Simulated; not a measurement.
A crystal relaxed with r2SCAN has space group Cmc2_1 (No. 36) and a = 8.887 Å, b = 5.500 Å, c = 4.856 Å.

```
atom  site       x       y       z
  Si    8b  0.1768  0.1507  0.2709
   N    8b  0.2183  0.1242  0.6158
  Xx    4a  0.5000  0.7108  0.2194
```

With r2SCAN the gap is 5.61 eV and direct, at Γ. With HSE06 the gap is 6.61 eV and direct, at Γ. Meshes: r2SCAN 6×6×6, HSE06 4×4×4. r2SCAN's ε∞ is 3.0, 3.2 and 3.4 along x, y and z.

Question: Which element is Xx?
A. Te
B. Se
C. O
D. S

Answer: C. Xx is O: a 10-atom cell of Si₂N₂O (Cmc2_1) from a materials database. Si is surrounded by 1 O at 1.62 Å and 3 N at 1.72–1.73 Å; N is surrounded by 3 Si at 1.72–1.73 Å; O is surrounded by 2 Si at 1.62 Å.

The values are computed, spin-unpolarised, and not measurements.

The meshes of the hybrids are coarse, so their gaps aren't converged to the digits shown.

Timing: 7 timed runs behind this (inputs of 10 atoms) took 3.3 to 41 s of wall time each (median 14 s), on 4 threads of AMD EPYC 9B45 (Zen 5). The hosts were shared, and the program was a development build.
